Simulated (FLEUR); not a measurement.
# NbRh (P1) in FLEUR: convergence with Kmax

Aim: find how far Kmax must go before the results for NbRh settle, at PBE. This setting moves, with any that are tied to it; all else stays.

Program: FLEUR MaX-R8.1 (later development tree). These are calculated values, not measurements. Logs are shortened: lines on timing, memory, paths and dates and some standing lists are left out, and cuts for length are marked.

## Step 1: The cell of the first run

The typed cell holds 2 atoms: a = 2.842 Å, b = 2.842 Å, c = 3.809 Å, α = 90.00°, β = 90.00°, γ = 90.00°.

The cell isn't the ideal one: atoms moved at random.

## Step 2: With Kmax 2.6

Input file inp.xml:

```xml
<?xml version="1.0" encoding="UTF-8" standalone="no"?>
<fleurInput fleurInputVersion="0.39">
   <comment>
      NbRh                                                                                                
   </comment>
   <calculationSetup>
      <cutoffs Kmax="2.6" Gmax="16.5" GmaxXC="16.5" numbands="0"/>
      <scfLoop itmax="60" minDistance="0.00001" maxIterBroyd="15" imix="Anderson" alpha="0.05" precondParam="0.0" spinf="2.0" sdNocoIR="T"/>
      <coreElectrons ctail="T" frcor="F" kcrel="0" coretail_lmax="0"/>
      <xcFunctional name="pbe" relativisticCorrections="F"/>
      <magnetism jspins="1"/>
      <soc l_soc="F" theta="0.0" phi="0.0" spav="F"/>
      <expertModes spex="0" secvar="F"/>
      <geometryOptimization l_f="T" forcealpha="1.0" forcemix="BFGS" epsdisp="0.0005" epsforce="0.0002"/>
      <ldaU l_linMix="F" mixParam="0.05" spinf="1.0"/>
   </calculationSetup>
   <cell>
      <bzIntegration valenceElectrons="30.0" mode="hist" fermiSmearingEnergy="0.00183747">
         <kPointListSelection listName="default-1"/>
         <!-- k-points included here -->
         <xi:include xmlns:xi="http://www.w3.org/2001/XInclude" href="kpts.xml"> </xi:include>
      </bzIntegration>
      <!-- symmetry operations included here -->
      <xi:include xmlns:xi="http://www.w3.org/2001/XInclude" href="sym.xml"> </xi:include>
      <bulkLattice scale="1.0">
         <bravaisMatrix>
            <row-1>    5.3706016461132000     0.0000000000000000     0.0000000000000000</row-1>
            <row-2>    0.0000000000000000     5.3706016461132000     0.0000000000000000</row-2>
            <row-3>    0.0000000000000000     0.0000000000000000     7.1979668086014001</row-3>
         </bravaisMatrix>
      </bulkLattice>
   </cell>
   <atomSpecies>
[... 15 lines left out ...]
         <lo type="SCLO" l="3" n="4" eDeriv="2"/>
      </species>
      <species name="Niobium (Nb)" element="Nb" atomicNumber="41">
         <mtSphere radius="2.33" gridPoints="781" logIncrement="0.016"/>
         <atomicCutoffs lmax="9" lnonsphr="9"/>
         <electronConfig flipSpins="F">
            <coreConfig>(1s1/2) (2s1/2) (2p1/2) (2p3/2) (3s1/2) (3p1/2) (3p3/2) (3d3/2) (3d5/2)</coreConfig>
            <valenceConfig>(4s1/2) (4p1/2) (4p3/2) (5s1/2) (4d3/2) (4d5/2)</valenceConfig>
            <stateOccupation state="(5s1/2)" spinUp="0.500000" spinDown="0.500000"/>
            <stateOccupation state="(4d3/2)" spinUp="0.800000" spinDown="0.800000"/>
            <stateOccupation state="(4d5/2)" spinUp="1.200000" spinDown="1.200000"/>
         </electronConfig>
         <energyParameters s="5" p="5" d="4" f="4"/>
         <lo type="SCLO" l="0" n="4" eDeriv="0"/>
         <lo type="SCLO" l="1" n="4" eDeriv="0"/>
         <lo type="SCLO" l="1" n="4" eDeriv="1"/>
         <lo type="SCLO" l="2" n="4" eDeriv="2"/>
         <lo type="SCLO" l="3" n="4" eDeriv="2"/>
      </species>
   </atomSpecies>
   <atomGroups>
      <atomGroup species="Rhodium (Rh)">
         <relPos label="                   1">.4979650000 .4939990000 -.4999220000</relPos>
         <force calculate="T" relaxXYZ="TTT"/>
      </atomGroup>
      <atomGroup species="Niobium (Nb)">
         <relPos label="                   2">-.0011390000 .0143270000 -.0172680000</relPos>
         <force calculate="T" relaxXYZ="TTT"/>
      </atomGroup>
   </atomGroups>
   <output dos="F" band="F" slice="F">
      <checks vchk="F" cdinf="F"/>
      <bandDOS minEnergy="-.5*Htr" maxEnergy="0.5*Htr" sigma="0.015" storeEVData="T"/>
      <vacuumDOS vacdos="F" integ="F" star="F" nstars="0" locx1="0.0" locy1="0.0" locx2="0.0" locy2="0.0" nstm="0" tworkf="0.0"/>
      <unfoldingBand unfoldBand="F" supercellX="1" supercellY="1" supercellZ="1"/>
      <plotting iplot="0" polar="F">
         <plot TwoD="T" vec1="  1.0  0.0  0.0" vec2="  0.0  1.0  0.0" vec3="  0.0  0.0  1.0" zero="  0.0  0.0  0.0" file="plot"/>
      </plotting>
      <chargeDensitySlicing numkpt="0" minEigenval="0.0" maxEigenval="0.0" nnne="0" pallst="F"/>
      <specialOutput eonly="F"/>
      <moessbauerParams electricFieldGradient="T" isomerShift="T" coreHyperfine="T" valenceHyperfine="T"/>
      <magneticCircularDichroism mcd="F" energyLo="-10.0" energyUp="0.0"/>
   </output>
  <!-- We include the file relax.xml here to enable relaxations (see documentation) -->
  <xi:include xmlns:xi="http://www.w3.org/2001/XInclude" href="relax.xml"> <xi:fallback/> </xi:include>
</fleurInput>
```

Input file crystal.txt:

```
NbRh
&input cartesian=F /
2.8420000000  0.0000000000  0.0000000000
0.0000000000  2.8420000000  0.0000000000
0.0000000000  0.0000000000  3.8090000000
1.8897261246
1.0 1.0 1.0

2
45 0.4979650000  0.4939990000  0.5000780000
41 -0.0011390000  0.0143270000  -0.0172680000

&kpt div1=4 div2=4 div3=3 gamma=T /
```

Potentials or basis: all-electron, FLAPW.

Run with:

```sh
inpgen -f crystal.txt -profile fastHighL
# inp.xml edited to the form shown
fleur_MPI
```

Wall time 83 s (1 thread of Arm Neoverse V2, shared host); peak memory 0.18 GiB.

What came out:

| Quantity | Value |
| --- | --- |
| Free energy | -234170.6725 eV |
| Largest force | 0.318 eV/Å |
| Band gap on the k mesh | none (metal or under the smearing width) |
| Valence electrons inside the program's atomic spheres | Rh 15.21; Nb 10.39 (radii Rh 2.33, Nb 2.33 bohr) |

## Step 3: With Kmax 3

Changes to inp.xml since step 2:

```diff
@@ -6,3 +6,3 @@
    <calculationSetup>
-      <cutoffs Kmax="2.6" Gmax="16.5" GmaxXC="16.5" numbands="0"/>
+      <cutoffs Kmax="3.0" Gmax="16.5" GmaxXC="16.5" numbands="0"/>
       <scfLoop itmax="60" minDistance="0.00001" maxIterBroyd="15" imix="Anderson" alpha="0.05" precondParam="0.0" spinf="2.0" sdNocoIR="T"/>
```

crystal.txt is that of step 2.

Potentials or basis: all-electron, FLAPW.

Run with:

```sh
inpgen -f crystal.txt -profile fastHighL
# inp.xml edited to the form shown
fleur_MPI
```

Run time: 90 s. Hardware: 1 thread of Arm Neoverse V2, shared host; peak memory 0.18 GiB.

What came out:

* Free energy: -234174.0702 eV
* Largest force: 0.718 eV/Å
* Band gap on the k mesh: none (metal or under the smearing width)
* Valence electrons inside the program's atomic spheres: Rh 15.32; Nb 10.48 (radii Rh 2.33, Nb 2.33 bohr)

## Step 4: With Kmax 3.4

Changes to inp.xml since step 3:

```diff
@@ -6,3 +6,3 @@
    <calculationSetup>
-      <cutoffs Kmax="3.0" Gmax="16.5" GmaxXC="16.5" numbands="0"/>
+      <cutoffs Kmax="3.4" Gmax="16.5" GmaxXC="16.5" numbands="0"/>
       <scfLoop itmax="60" minDistance="0.00001" maxIterBroyd="15" imix="Anderson" alpha="0.05" precondParam="0.0" spinf="2.0" sdNocoIR="T"/>
```

crystal.txt is that of step 3.

Run with:

```sh
inpgen -f crystal.txt -profile fastHighL
# inp.xml edited to the form shown
fleur_MPI
```

Wall time 89 s (1 thread of Arm Neoverse V2, shared host); peak memory 0.18 GiB.

Results:

| Item | Value |
| --- | --- |
| Free energy | -234174.8514 eV |
| Largest force | 0.681 eV/Å |
| Band gap on the k mesh | none (metal or under the smearing width) |
| Valence electrons inside the program's atomic spheres | Rh 15.36; Nb 10.50 (radii Rh 2.33, Nb 2.33 bohr) |

## Step 5: With Kmax 3.8

Changes to inp.xml since step 4:

```diff
@@ -6,3 +6,3 @@
    <calculationSetup>
-      <cutoffs Kmax="3.4" Gmax="16.5" GmaxXC="16.5" numbands="0"/>
+      <cutoffs Kmax="3.8" Gmax="16.5" GmaxXC="16.5" numbands="0"/>
       <scfLoop itmax="60" minDistance="0.00001" maxIterBroyd="15" imix="Anderson" alpha="0.05" precondParam="0.0" spinf="2.0" sdNocoIR="T"/>
```

crystal.txt is that of step 4.

Run with:

```sh
inpgen -f crystal.txt -profile fastHighL
# inp.xml edited to the form shown
fleur_MPI
```

Wall time 95 s (1 thread of Arm Neoverse V2, shared host); peak memory 0.18 GiB.

Results:

```
Free energy                                           : -234175.0361 eV
Largest force                                         : 0.671 eV/Å
Band gap on the k mesh                                : none (metal or under the smearing width)
Valence electrons inside the program's atomic spheres : Rh 15.37; Nb 10.50 (radii Rh 2.33, Nb 2.33 bohr)
```

## Step 6: With Kmax 4.2

Changes to inp.xml since step 5:

```diff
@@ -6,3 +6,3 @@
    <calculationSetup>
-      <cutoffs Kmax="3.8" Gmax="16.5" GmaxXC="16.5" numbands="0"/>
+      <cutoffs Kmax="4.2" Gmax="16.5" GmaxXC="16.5" numbands="0"/>
       <scfLoop itmax="60" minDistance="0.00001" maxIterBroyd="15" imix="Anderson" alpha="0.05" precondParam="0.0" spinf="2.0" sdNocoIR="T"/>
```

crystal.txt is that of step 5.

Potentials or basis: all-electron, FLAPW.

Run with:

```sh
inpgen -f crystal.txt -profile fastHighL
# inp.xml edited to the form shown
fleur_MPI
```

It took 1.8 min on 1 thread of Arm Neoverse V2, shared host; peak memory 0.19 GiB.

What came out:

```
Free energy                                           : -234175.0837 eV
Largest force                                         : 0.671 eV/Å
Band gap on the k mesh                                : none (metal or under the smearing width)
Valence electrons inside the program's atomic spheres : Rh 15.37; Nb 10.50 (radii Rh 2.33, Nb 2.33 bohr)
```

## Step 7: With Kmax 4.6

Changes to inp.xml since step 6:

```diff
@@ -6,3 +6,3 @@
    <calculationSetup>
-      <cutoffs Kmax="4.2" Gmax="16.5" GmaxXC="16.5" numbands="0"/>
+      <cutoffs Kmax="4.6" Gmax="16.5" GmaxXC="16.5" numbands="0"/>
       <scfLoop itmax="60" minDistance="0.00001" maxIterBroyd="15" imix="Anderson" alpha="0.05" precondParam="0.0" spinf="2.0" sdNocoIR="T"/>
```

crystal.txt is that of step 6.

Run with:

```sh
inpgen -f crystal.txt -profile fastHighL
# inp.xml edited to the form shown
fleur_MPI
```

It took 2.1 min on 1 thread of Arm Neoverse V2, shared host; peak memory 0.19 GiB.

What came out:

```
Free energy                                           : -234175.0925 eV
Largest force                                         : 0.670 eV/Å
Band gap on the k mesh                                : none (metal or under the smearing width)
Valence electrons inside the program's atomic spheres : Rh 15.37; Nb 10.50 (radii Rh 2.33, Nb 2.33 bohr)
```

## Step 8: With Kmax 5

Changes to inp.xml since step 7:

```diff
@@ -6,3 +6,3 @@
    <calculationSetup>
-      <cutoffs Kmax="4.6" Gmax="16.5" GmaxXC="16.5" numbands="0"/>
+      <cutoffs Kmax="5.0" Gmax="16.5" GmaxXC="16.5" numbands="0"/>
       <scfLoop itmax="60" minDistance="0.00001" maxIterBroyd="15" imix="Anderson" alpha="0.05" precondParam="0.0" spinf="2.0" sdNocoIR="T"/>
```

crystal.txt is that of step 7.

Run with:

```sh
inpgen -f crystal.txt -profile fastHighL
# inp.xml edited to the form shown
fleur_MPI
```

Wall time 2.6 min (1 thread of Arm Neoverse V2, shared host); peak memory 0.19 GiB.

Results:

* Free energy: -234175.0944 eV
* Largest force: 0.671 eV/Å
* Band gap on the k mesh: none (metal or under the smearing width)
* Valence electrons inside the program's atomic spheres: Rh 15.37; Nb 10.50 (radii Rh 2.33, Nb 2.33 bohr)

## Step 9: With Kmax 5.5

Changes to inp.xml since step 8:

```diff
@@ -6,3 +6,3 @@
    <calculationSetup>
-      <cutoffs Kmax="5.0" Gmax="16.5" GmaxXC="16.5" numbands="0"/>
+      <cutoffs Kmax="5.5" Gmax="16.5" GmaxXC="16.5" numbands="0"/>
       <scfLoop itmax="60" minDistance="0.00001" maxIterBroyd="15" imix="Anderson" alpha="0.05" precondParam="0.0" spinf="2.0" sdNocoIR="T"/>
```

crystal.txt is that of step 8.

Potentials or basis: all-electron, FLAPW.

Run with:

```sh
inpgen -f crystal.txt -profile fastHighL
# inp.xml edited to the form shown
fleur_MPI
```

The log of the run:

```text
Welcome to FLEUR        (www.flapw.de)
      MaX-Release 8.1          (www.max-centre.eu)

 ========== k-point set info ==========
 Selected k-point list: default-1
 k-point list type: mesh
 4 x 4 x 3
 Number of k points: 26

 ------------Calculation Setup---------------------------
 Number of MPI-tasks      :            1
 Number of PE/node        :            1
 Number of OMP-threads    :            1
 Most efficient MPI parallelization for:
           1           2          13          26
 Additional eigenvalue parallelization possible
 Number of basis functions:          671
 Approximate size of matrices (H+S) per k-point:         0.013 GB
 --------------------------------------------------------
 Iteration:     1   Distance:      15.79780816 me/bohr^3
 Iteration:     2   Distance:      14.37735816 me/bohr^3
 Iteration:     3   Distance:       5.66815188 me/bohr^3
 Iteration:     4   Distance:       3.15567588 me/bohr^3
 Iteration:     5   Distance:       1.27153425 me/bohr^3
 Iteration:     6   Distance:       0.84894668 me/bohr^3
 Iteration:     7   Distance:       0.64240487 me/bohr^3
 Iteration:     8   Distance:       0.18791614 me/bohr^3
 Iteration:     9   Distance:       0.06220285 me/bohr^3
 Iteration:    10   Distance:       0.04820692 me/bohr^3
 Iteration:    11   Distance:       0.01687687 me/bohr^3
 Iteration:    12   Distance:       0.01003749 me/bohr^3
 Iteration:    13   Distance:       0.00425969 me/bohr^3
 Iteration:    14   Distance:       0.00053463 me/bohr^3
 Iteration:    15   Distance:       0.00047125 me/bohr^3
 Iteration:    16   Distance:       0.00034868 me/bohr^3
 Iteration:    17   Distance:       0.00021357 me/bohr^3
 Iteration:    18   Distance:       0.00006157 me/bohr^3
 Iteration:    19   Distance:       0.00001345 me/bohr^3
 Iteration:    20   Distance:       0.00000363 me/bohr^3
 Reset of history

 ********************************************************************
 Run finished successfully
 Stop message:
   Structural relaxation: new displacements generated
 ********************************************************************
```

out.xml (last iteration):

```text
<iteration numberForCurrentRun="   21" overallNumber="   21">
         <energyParameters units="Htr">
            <atomicEP atomType="1" spin="1" branch="5s" branchLowest="-2.26" branchHighest="2.49" value="0.4395924540"/>
            <atomicEP atomType="1" spin="1" branch="5p" branchLowest="-1.04" branchHighest="3.24" value="0.5652601992"/>
            <atomicEP atomType="1" spin="1" branch="4d" branchLowest="-10.29" branchHighest="0.80" value="0.5091195904"/>
[... 128 lines left out ...]
         </totalEnergy>
         <totalForcesOnRepresentativeAtoms units="Htr/bohr">
            <forceTotal atomType="1" x="2.674372" y="2.653072" z="-3.598422" F_x="0.00015169" F_y="0.00402966" F_z="-0.01240075"/>
            <forceTotal atomType="2" x="-0.006117" y="0.076945" z="-0.124294" F_x="-0.00015172" F_y="-0.00403043" F_z="0.01240326"/>
         </totalForcesOnRepresentativeAtoms>
      </iteration>
```

Run time: 4 min. Hardware: 1 thread of Arm Neoverse V2, shared host; peak memory 0.19 GiB.

Results:

| Quantity | Value |
| --- | --- |
| Free energy | -234175.0948 eV |
| Largest force | 0.671 eV/Å |
| Band gap on the k mesh | none (metal or under the smearing width) |
| Valence electrons inside the program's atomic spheres | Rh 15.37; Nb 10.50 (radii Rh 2.33, Nb 2.33 bohr) |

## Step 10: Summary

```tsv
Kmax	energy less the tightest run, at zero smearing (meV/atom)	largest force (eV/Å)	SCF cycles	CPU time (s)	peak memory (GiB)
2.6	2211.08	0.318	21	83	0.18
3	512.22	0.718	22	90	0.18
3.4	121.69	0.681	21	89	0.18
3.8	29.34	0.671	21	95	0.18
4.2	5.54	0.671	21	110	0.19
4.6	1.17	0.670	21	130	0.19
5	0.22	0.671	21	160	0.19
5.5	0.00	0.671	21	240	0.19
```

Against the tightest run, the energy stays within 1 meV/atom from 5 on; the largest force stays within 0.005 eV/Å from 3.8 on. The tightest run that finished is the yardstick and may itself not be fully converged.

Caveats: all runs use coarse meshes.
